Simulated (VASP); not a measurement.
# GaP (P6_3mc) in VASP: further runs

One crystal, GaP, is run at these levels: PBE, TPSS, revTPSS, MS2; tasks: single point, relaxation of cell and atoms.

Program: VASP 6.6.1. These are calculated values, not measurements. Logs are shortened: lines on timing, memory, paths and dates and some standing lists are left out, and cuts for length are marked.

**1. Starting point**

It takes space group P6_3mc (No. 186, hexagonal). The conventional cell has a = 3.842 Å, b = 3.842 Å, c = 6.333 Å, α = 90.00°, β = 90.00°, γ = 120.00°. Ga (site symmetry 3m) has 4 P at 2.36 to 2.37 Å as nearest neighbours. P (site symmetry 3m) has 4 Ga at 2.36 to 2.37 Å as nearest neighbours.

Measurements of this composition are mostly on another form, of space group No. 216.

**2. Single point, PBE**

Contents of INCAR:

```
SYSTEM = GaP
PREC     = Accurate       ! precision mode
ENCUT    = 520            ! plane-wave cutoff, eV
EDIFF    = 1E-6           ! SCF threshold, eV
ISMEAR   = 0              ! smearing method
SIGMA    = 0.024          ! smearing width, eV
LREAL    = .FALSE.        ! projectors in reciprocal space
LASPH    = .TRUE.         ! aspherical terms in the spheres
NELM     = 100            ! most SCF steps
ALGO     = Normal         ! electronic algorithm
ISIF     = 2              ! what is computed and relaxed
LWAVE    = .FALSE.        ! write WAVECAR
LCHARG   = .TRUE.         ! write CHGCAR
GGA      = PE             ! functional
LELF     = .TRUE.         ! ELF
LVHAR    = .TRUE.
```

Contents of KPOINTS:

```
regular mesh
0
G
  8 8 4
  0 0 0
```

Contents of POSCAR:

```
GaP
1.0
    3.8417188846      0.0000000000      0.0000000000
   -1.9208594423      3.3270261483      0.0000000000
    0.0000000000      0.0000000000      6.3329327300
Ga P
2 2
Direct
    0.3333333333      0.6666666667      0.0000544900
    0.6666666667      0.3333333333      0.5000544900
    0.3333333333      0.6666666667      0.3739455100
    0.6666666667      0.3333333333      0.8739455100
```

Potentials or basis: VASP PAW PBE potentials, release 64 (Ga_d, P).

Command:

```sh
$ cat potpaw_PBE.64/Ga_d/POTCAR potpaw_PBE.64/P/POTCAR > POTCAR
$ mpirun -np 1 vasp_std > vasp.out
```

OUTCAR:

```text
SYSTEM = GaP
   PREC = Accurate
   ENCUT = 520
   EDIFF = 1E-6
   ISMEAR = 0
   LREAL = .FALSE.
   LASPH = .TRUE.
   NELM = 100
   ISIF = 2
   GGA = PE

 ion  position               nearest neighbor table
   1  0.333  0.667  0.000-   4 2.36   4 2.36   4 2.36   3 2.37
   2  0.667  0.333  0.500-   3 2.36   3 2.36   3 2.36   4 2.37
   3  0.333  0.667  0.374-   2 2.36   2 2.36   2 2.36   1 2.37
   4  0.667  0.333  0.874-   1 2.36   1 2.36   1 2.36   2 2.37

  LATTYP: Found a hexagonal cell.
 ALAT       =     3.8417188846
 C/A-ratio  =     1.6484633364

  Lattice vectors:

 A1 = (   3.8417188846,   0.0000000000,   0.0000000000)
 A2 = (  -1.9208594423,   3.3270261483,   0.0000000000)
 A3 = (   0.0000000000,   0.0000000000,   6.3329327300)

Analysis of symmetry for initial positions (statically):
=====================================================================
 Subroutine PRICEL returns:
 Original cell was already a primitive cell.

 Routine SETGRP: Setting up the symmetry group for a
 hexagonal supercell.

 Subroutine GETGRP returns: Found 12 space group operations
 (whereof  6 operations were pure point group operations)
 out of a pool of 24 trial point group operations.

The static configuration has the point symmetry C_3v.
 The point group associated with its full space group is C_6v.

Analysis of symmetry for dynamics (positions and initial velocities):
=====================================================================
 Subroutine PRICEL returns:
 Original cell was already a primitive cell.

 Routine SETGRP: Setting up the symmetry group for a
 hexagonal supercell.

 Subroutine GETGRP returns: Found 12 space group operations
 (whereof  6 operations were pure point group operations)
 out of a pool of 24 trial point group operations.

The dynamic configuration has the point symmetry C_3v.
 The point group associated with its full space group is C_6v.

 Subroutine INISYM returns: Found 12 space group operations
 (whereof  6 operations are pure point group operations),
 and found     1 'primitive' translations

----------------------------------------------------------------------------------------

                                     Primitive cell

  volume of cell :      80.9444

  direct lattice vectors                    reciprocal lattice vectors
     3.841718885  0.000000000  0.000000000     0.260300150  0.150284361  0.000000000
    -1.920859442  3.327026148  0.000000000     0.000000000  0.300568723  0.000000000
     0.000000000  0.000000000  6.332932730     0.000000000  0.000000000  0.157904725

  length of vectors
     3.841718885  3.841718885  6.332932730     0.300568723  0.300568723  0.157904725

  position of ions in fractional coordinates (direct lattice)
     0.333333333  0.666666667  0.000054490
     0.666666667  0.333333333  0.500054490
     0.333333333  0.666666667  0.373945510
     0.666666667  0.333333333  0.873945510

  ion indices of the primitive-cell ions
   primitive index   ion index
                 1           1
                 2           2
                 3           3
                 4           4

----------------------------------------------------------------------------------------

 KPOINTS: regular mesh

Automatic generation of k-mesh.
 Grid dimensions read from file:
 generate k-points for:    8    8    4

 Generating k-lattice:

  Cartesian coordinates                     Fractional coordinates (reciprocal lattice)
     0.032537519  0.018785545  0.000000000     0.125000000 -0.000000000  0.000000000
     0.000000000  0.037571090  0.000000000     0.000000000  0.125000000  0.000000000
     0.000000000  0.000000000  0.039476181     0.000000000  0.000000000  0.250000000

  Length of vectors
     0.037571090  0.037571090  0.039476181

  Shift w.r.t. Gamma in fractional coordinates (k-lattice)
     0.000000000  0.000000000  0.000000000

 Subroutine IBZKPT returns following result:
 ===========================================

 Found     30 irreducible k-points:

 Following reciprocal coordinates:
            Coordinates               Weight
  0.000000  0.000000  0.000000      1.000000
  0.125000  0.000000  0.000000      6.000000
  0.250000  0.000000  0.000000      6.000000
  0.375000  0.000000  0.000000      6.000000
  0.500000  0.000000  0.000000      3.000000
  0.125000  0.125000  0.000000      6.000000
[... 16 lines left out ...]
  0.250000  0.000000  0.500000      6.000000
  0.375000  0.000000  0.500000      6.000000
 [... further k-points ...]
   k-points           NKPTS =     30   k-points in BZ     NKDIM =     30   number of bands    NBANDS=     22
   number of dos      NEDOS =    301   number of ions     NIONS =      4
   total plane-waves  NPLWV =  43200
   dimension x,y,z NGX =    30 NGY =   30 NGZ =   48
   dimension x,y,z NGXF=    60 NGYF=   60 NGZF=   96
   ions per type =               2   2
   NGX,Y,Z   is equivalent  to a cutoff of  12.98, 12.98, 12.60 a.u.
   NGXF,Y,Z  is equivalent  to a cutoff of  25.96, 25.96, 25.20 a.u.
 SYSTEM =  GaP
   PREC   = accura    normal or accurate (medium, high low for compatibility)
   ISTART =      0    job   : 0-new  1-cont  2-samecut
   ICHARG =      2    charge: 1-file 2-atom 10-const
   ISPIN  =      1    spin polarized calculation?
   LNONCOLLINEAR =      F non collinear calculations
   LSORBIT =      F    spin-orbit coupling
   LASPH  =      T    aspherical Exc in radial PAW
   ENCUT  =  520.0 eV  38.22 Ry    6.18 a.u.   7.14  7.14 11.78*2*pi/ulx,y,z
   NELM   =    100;   NELMIN=  2; NELMDL= -5     # of ELM steps
   EDIFF  = 0.1E-05   stopping-criterion for ELM
   LREAL  =      F    real-space projection
   EDIFFG = 0.1E-04   stopping-criterion for IOM
   NSW    =      0    number of steps for IOM
   IBRION =     -1    ionic relax: 0-MD 1-quasi-New 2-CG
   NFREE  =      0    steps in history (QN), initial steepest desc. (CG)
   ISIF   =      2    stress and relaxation
   ISYM   =      2    0-nonsym 1-usesym 2-fastsym
   POTIM  = 0.5000    time-step for ionic-motion
   TEBEG  =    0.0;   TEEND  =   0.0 temperature during run
   PSTRESS=    0.0 pullay stress
   NELECT =      36.0000    total number of electrons
   NUPDOWN=      -1.0000    fix difference up-down
   EMIN   =  10.00;   EMAX   =-10.00  energy-range for DOS
   EFERMI =   0.00;   METHOD = LEGACY
   ISMEAR =     0;   SIGMA  =   0.02  broadening in eV -4-tet -1-fermi 0-gaus
   EFERMI_NEDOS =   21; number of points for ismear=-14 and -15
   IALGO  =     38    algorithm
   IMIX   =      4    mixing-type and parameters
     AMIX     =   0.40;   BMIX     =  1.00
     AMIX_MAG =   1.60;   BMIX_MAG =  1.00
  volume/ion in A,a.u.               =      20.24       136.56
  Fermi-wavevector in a.u.,A,eV,Ry     =   1.249626  2.361451 21.246389  1.561566
  Thomas-Fermi vector in A             =   2.383658
   LORBIT       =      0    0 simple, 1 ext, 2 COOP (PROOUT), +10 PAW based schemes
   GGA     = PE    functional components
   LHFCALC =     F    Hartree Fock is set to
   AEXX    =    0.0000 exact exchange contribution
   IVDW    =     0    specifies the selected vdW correction
   LEPSILON=     F    determine dielectric tensor
   LRPA    =     F    only Hartree local field effects (RPA)
 non-spin polarized calculation
 Gauss-broadening in eV      SIGMA  =   0.02
  energy-cutoff  :      520.00
  volume of cell :       80.94
 maximum number of plane-waves:      2200
 NGX is ok and might be reduce to    30
   NGX = 15   NGY = 15   NGZ = 23

 number of electron      35.9999989 magnetization

 Free energy of the ion-electron system (eV)
  ---------------------------------------------------
  ext. energy  EPLUGINS =         0.00000000
  ---------------------------------------------------
  free energy    TOTEN  =       -18.19751768 eV

  energy without entropy =      -18.19751768  energy(sigma->0) =      -18.19751768

 E-fermi :   4.8981     XC(G=0):  -9.8292

 val. band max:        4.7532254758   @ k =   0.0000   0.0000   0.0000
 cond. band min:       6.1197187815   @ k =   0.0000   0.0000   0.0000
 fundamental gap:      1.3664933057
 Fermi energy:         4.8981460307

 k-point     1 :       0.0000    0.0000    0.0000
  band No.  band energies     occupation
      1      -9.9826      2.00000
      2      -9.9003      2.00000
      3      -9.8956      2.00000
      4      -9.8956      2.00000
      5      -9.8812      2.00000
      6      -9.8812      2.00000
[... 14 lines left out ...]
     21       8.4056      0.00000
     22       8.4056      0.00000

 k-point     2 :       0.1250    0.0000    0.0000
  band No.  band energies     occupation
      1      -9.9870      2.00000
      2      -9.9108      2.00000
      3      -9.8953      2.00000
      4      -9.8909      2.00000
      5      -9.8756      2.00000
      6      -9.8751      2.00000
[... 14 lines left out ...]
     21       8.4039      0.00000
     22       8.7823      0.00000

 k-point     3 :       0.2500    0.0000    0.0000
  band No.  band energies     occupation
      1      -9.9987      2.00000
      2      -9.9432      2.00000
      3      -9.8856      2.00000
      4      -9.8812      2.00000
      5      -9.8610      2.00000
      6      -9.8608      2.00000
[... 14 lines left out ...]
     21       9.0558      0.00000
     22       9.3487      0.00000
[... 476 lines left out ...]
 k-point    23 :       0.2500    0.0000    0.5000
  band No.  band energies     occupation
      1      -9.9713      2.00000
      2      -9.9713      2.00000
      3      -9.8736      2.00000
      4      -9.8736      2.00000
      5      -9.8709      2.00000
      6      -9.8709      2.00000
[... 14 lines left out ...]
     21       9.1738      0.00000
     22       9.1738      0.00000

 k-point    24 :       0.3750    0.0000    0.5000
  band No.  band energies     occupation
      1      -9.9905      2.00000
      2      -9.9905      2.00000
      3      -9.8666      2.00000
      4      -9.8666      2.00000
      5      -9.8601      2.00000
      6      -9.8601      2.00000
[... 14 lines left out ...]
     21       8.2346      0.00000
     22       8.2346      0.00000

 [... further k-points ...]

------------------------ aborting loop because EDIFF is reached ----------------------------------------

  FORCE on cell =-STRESS in cart. coord.  units (eV):
  Direction    XX          YY          ZZ          XY          YZ          ZX
  --------------------------------------------------------------------------------------
  -------------------------------------------------------------------------------------
  Total        1.2176784      1.2176784      1.2029178      0.0000000      0.0000000     -0.0000000
  in kB       24.1021897     24.1021897     23.8100265      0.0000000      0.0000000     -0.0000000
  external PRESSURE =      24.0048020 kB  Pullay stress =       0.0000000 kB

 VOLUME and BASIS-vectors are now :
 -----------------------------------------------------------------------------
  energy-cutoff  :      520.00
  volume of cell :       80.94
      direct lattice vectors                 reciprocal lattice vectors
     3.841718885  0.000000000  0.000000000     0.260300150  0.150284361  0.000000000
    -1.920859442  3.327026148  0.000000000     0.000000000  0.300568723  0.000000000
     0.000000000  0.000000000  6.332932730     0.000000000  0.000000000  0.157904725

 POSITION                                       TOTAL-FORCE (eV/Angst)
 -----------------------------------------------------------------------------------
     -0.00000      2.21802      0.00035        -0.000000     -0.000000      0.002317
      1.92086      1.10901      3.16681         0.000000      0.000000      0.002317
     -0.00000      2.21802      2.36817         0.000000      0.000000     -0.002317
      1.92086      1.10901      5.53464        -0.000000      0.000000     -0.002317
 -----------------------------------------------------------------------------------
    total drift:                               -0.000000     -0.000000     -0.000545

  FREE ENERGIE OF THE ION-ELECTRON SYSTEM (eV)
  ---------------------------------------------------
  free  energy   TOTEN  =       -18.1975176836 eV

  energy  without entropy=      -18.1975176836  energy(sigma->0) =      -18.19751768
```

Wall time 31 s (1 thread of Intel Xeon 6975P-C (Granite Rapids), shared host); peak memory 0.21 GiB.

What came out:

* Free energy: -18.1975 eV
* Pressure: 2.4 GPa
* Band gap on the k mesh: 1.37 eV, direct

Forces on the atoms (eV/Å):
```
Ga   0.000  0.000  0.002
Ga   0.000  0.000  0.002
P    0.000  0.000 -0.002
P    0.000  0.000 -0.002
```

Levels at points of the mesh, in eV from the valence-band top:
```
           k point  band 16  band 17  band 18  band 19  band 20  band 21
(0.00, 0.00, 0.00)    -0.18     0.00     0.00     1.37     1.84     3.65
(0.50, 0.00, 0.00)    -2.75    -2.47    -1.21     1.53     2.87     3.80
(0.00, 0.00, 0.50)    -0.70    -0.70    -0.70     2.14     2.14     4.42
(0.50, 0.00, 0.50)    -2.18    -2.11    -2.11     1.69     1.69     3.04
```

A k mesh can miss the band edges.

**3. Relaxation of cell and atoms, TPSS**

Contents of INCAR:

```
PREC = Accurate ; ENCUT = 600
EDIFF = 1E-6 ; ISMEAR = -1
SIGMA = 0.05 ; LREAL = F
LASPH = T ; NELM = 100
ALGO = Normal ; ISIF = 3
LWAVE = F ; LCHARG = F
METAGGA = TPSS ; LMIXTAU = T
IBRION = 2 ; NSW = 40
EDIFFG = -0.005
```

Contents of KPOINTS:

```
Automatic mesh
0
Gamma
  8 8 4
```

POSCAR is that of step 2.

Potentials or basis: VASP PAW PBE potentials, release 64 (Ga_d, P).

Command:

```sh
$ cat potpaw_PBE.64/Ga_d/POTCAR potpaw_PBE.64/P/POTCAR > POTCAR
$ mpirun -np 1 vasp_std > vasp.out
```

OUTCAR:

```text
PREC = Accurate
   ENCUT = 600
   EDIFF = 1E-6
   ISMEAR = -1
   LREAL = F
   LASPH = T
   NELM = 100
   ISIF = 3
   METAGGA = TPSS
   IBRION = 2
   NSW = 40
   EDIFFG = -0.005

 ion  position               nearest neighbor table
   1  0.333  0.667  0.000-   4 2.36   4 2.36   4 2.36   3 2.37
   2  0.667  0.333  0.500-   3 2.36   3 2.36   3 2.36   4 2.37
   3  0.333  0.667  0.374-   2 2.36   2 2.36   2 2.36   1 2.37
   4  0.667  0.333  0.874-   1 2.36   1 2.36   1 2.36   2 2.37

  LATTYP: Found a hexagonal cell.
 ALAT       =     3.8417188846
 C/A-ratio  =     1.6484633364

  Lattice vectors:

 A1 = (   3.8417188846,   0.0000000000,   0.0000000000)
 A2 = (  -1.9208594423,   3.3270261483,   0.0000000000)
 A3 = (   0.0000000000,   0.0000000000,   6.3329327300)

Analysis of symmetry for initial positions (statically):
=====================================================================
 Subroutine PRICEL returns:
 Original cell was already a primitive cell.

 Routine SETGRP: Setting up the symmetry group for a
 hexagonal supercell.

 Subroutine GETGRP returns: Found 12 space group operations
 (whereof  6 operations were pure point group operations)
 out of a pool of 24 trial point group operations.

The static configuration has the point symmetry C_3v.
 The point group associated with its full space group is C_6v.

[... 174 lines left out ...]
  -------------------------------------------------------------------------------------
  Total        0.6569284      0.6569284      0.5977125      0.0000000     -0.0000000     -0.0000000
  in kB       13.0029512     13.0029512     11.8308586      0.0000000     -0.0000000     -0.0000000
  external PRESSURE =      12.6122537 kB  Pullay stress =       0.0000000 kB
[... 177 lines left out ...]
--------------------------------------- Ionic step        6  -------------------------------------------

 number of electron      36.0000006 magnetization

 Free energy of the ion-electron system (eV)
  ---------------------------------------------------
  ext. energy  EPLUGINS =         0.00000000
  ---------------------------------------------------
  free energy    TOTEN  =       -43.46232528 eV

  energy without entropy =      -43.46232526  energy(sigma->0) =      -43.46232527

 E-fermi :   5.2801     XC(G=0): -10.1025

 val. band max:        4.5507948485   @ k =   0.0000   0.0000   0.0000
 cond. band min:       5.9836721431   @ k =   0.0000   0.0000   0.0000
 fundamental gap:      1.4328772947
 Fermi energy:         5.2801326549

 k-point     1 :       0.0000    0.0000    0.0000
  band No.  band energies     occupation
      1     -10.2102      2.00000
      2     -10.1238      2.00000
      3     -10.1196      2.00000
      4     -10.1196      2.00000
      5     -10.1052      2.00000
      6     -10.1052      2.00000
[... 589 lines left out ...]
     21       8.1375      0.00000
     22       8.1375      0.00000

 [... further k-points ...]

------------------------ aborting loop because EDIFF is reached ----------------------------------------

  FORCE on cell =-STRESS in cart. coord.  units (eV):
  Direction    XX          YY          ZZ          XY          YZ          ZX
  --------------------------------------------------------------------------------------
  -------------------------------------------------------------------------------------
  Total        0.0179867      0.0179867     -0.0016929      0.0000000      0.0000000     -0.0000000
  in kB        0.3507441      0.3507441     -0.0330114      0.0000000      0.0000000     -0.0000000
  external PRESSURE =       0.2228256 kB  Pullay stress =       0.0000000 kB
[... 19 lines left out ...]
  FREE ENERGIE OF THE ION-ELECTRON SYSTEM (eV)
  ---------------------------------------------------
  free  energy   TOTEN  =       -43.4623252767 eV

  energy  without entropy=      -43.4623252642  energy(sigma->0) =      -43.46232527

 reached required accuracy - stopping structural energy minimisation
```

OSZICAR:

```text
N       E                     dE             d eps       ncg     rms          rms(c)
DAV:   1     0.246400649808E+03    0.24640E+03   -0.19800E+04  1526   0.290E+03
DAV:   2    -0.107013364222E+02   -0.25710E+03   -0.25107E+03  1638   0.634E+02
DAV:   3    -0.433036044347E+02   -0.32602E+02   -0.31601E+02  1634   0.168E+02
[... 54 lines left out ...]
       N       E                     dE             d eps       ncg     rms          rms(c)
DAV:   1    -0.434623290479E+02   -0.10041E-04   -0.72336E-04  1568   0.198E-01    0.154E-02
DAV:   2    -0.434623274006E+02    0.16472E-05   -0.29963E-05  1906   0.680E-02    0.876E-03
DAV:   3    -0.434623246009E+02    0.27997E-05   -0.57627E-06  1428   0.241E-02    0.198E-03
DAV:   4    -0.434623252767E+02   -0.67582E-06   -0.21867E-06   986   0.147E-02
   6 F= -.43462325E+02 E0= -.43462325E+02  d E =-.285037E-04
```

Run time: 11 min. Hardware: 1 thread of AMD EPYC 9R45 (Zen 5), shared host; peak memory 0.25 GiB.

Results:

```yaml
Free_energy: -43.4623 eV
Relaxed_volume: 20.54 Å³/atom
Relaxed_cell: a = 3.862 Å, b = 3.862 Å, c = 6.360 Å, α = 90.00°, β = 90.00°, γ = 120.00°
Space_group_after_relaxing_to_0.05_Å: P6_3mc (No. 186)
Energy_gained_by_relaxing: 1.2 meV/atom
Ionic_steps: 6
Pressure_after_relaxing: 0.0 GPa
Band_gap_on_the_k_mesh: 1.43 eV, direct
```

Step by step:
```
step  energy change (eV)  largest force (eV/Å)  pressure (GPa)  volume (Å³)
   1              0.0000                0.0041            1.26        80.94
   2             -0.0035                0.0142           -0.61        82.82
   3             -0.0047                0.0111           -0.01        82.18
   4             -0.0047                0.0111            0.07        82.15
   5             -0.0047                0.0027            0.02        82.16
   6             -0.0047                0.0010            0.02        82.16
```

Final structure:
```
Ga P
1.0
     3.86213    0.00000    0.00000
    -1.93106    3.34470    0.00000
     0.00000    0.00000    6.36046
Ga P
2 2
Direct
  0.33333 0.66667 0.99991
  0.66667 0.33333 0.49991
  0.33333 0.66667 0.37409
  0.66667 0.33333 0.87409
```

Caveat: the PAW data sets were made with another functional, which shifts forces and pressure a little. TPSS opens gaps a little over a GGA but as a rule still falls short of measured ones.

(Continued in part 2 of 2.)
